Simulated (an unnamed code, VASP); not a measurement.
Two plane-wave programs on MgO2

```
Mg O
1.0
     4.82861    0.00000    0.00000
     0.00000    4.82861    0.00000
     0.00000    0.00000    4.82861
Mg O
4 8
Direct
  0.00000 0.00000 0.00000
  0.50000 0.00000 0.50000
  0.50000 0.50000 0.00000
  0.00000 0.50000 0.50000
  0.58942 0.91058 0.08942
  0.91058 0.08942 0.58942
  0.08942 0.58942 0.91058
  0.41058 0.41058 0.41058
  0.58942 0.58942 0.58942
  0.91058 0.41058 0.08942
  0.08942 0.91058 0.41058
  0.41058 0.08942 0.91058
```

The cell is a database's computed one.

Alike in both runs: task band structure; functional BLYP; k mesh 6 × 6 × 6; occupations fermi-dirac, width 0.05 eV; no spin polarisation.

|  | VASP | unnamed code |
| --- | --- | --- |
| version | VASP 6.6.1 | unnamed code |
| potentials or method | VASP PAW PBE potentials, release 64 (Mg, O) | unnamed-code PAW |
| plane-wave cutoff (eV) | 520 | 420 |
| valence electrons in the cell | 56 | 88 |

The unnamed code gave:

| Property | Result |
| --- | --- |
| gap on the k mesh at the Fermi level (eV) | 4.09 |
| least direct gap on the mesh (eV) | 4.21 |
| gap along the band path (eV) | 4.08 |
| pressure (GPa) | 8.9 |
| rms of the force components (eV/Å) | 0.154 |

What did VASP give for the same quantities?

gap on the k mesh at the Fermi level (eV): 4.06; least direct gap on the mesh (eV): 4.18; gap along the band path (eV): 4.04; pressure (GPa): 9.0; rms of the force components (eV/Å): 0.260.

Atom by atom the forces differ by 0.106 eV/Å (rms over components). The two sets of potentials don't hold the same shells in valence.

Caveats: the PAW data sets were made with another functional, which shifts forces and pressure a little (VASP); the pressure holds a Pulay correction of +1.0 GPa for the finite cutoff (unnamed code); the PAW data sets come from PBE, with cores solved anew for the run's functional, which leaves a small shift of forces and pressure (unnamed code). Expect the measured gap to be larger: semilocal functionals such as BLYP lack the derivative discontinuity.

Run times:

- unnamed code: 7.7 s of wall time on 4 threads of an Arm Neoverse V2, started by `dft run input.yaml --threads 4 --pin off --max-ram 11264MiB --backend cpu --events-out ev --progress --plain --runs-dir out`.

Each time is that of a single run on a host shared with other jobs, which can slow it. A run may also have computed things that aren't shown. The unnamed code was a development build.
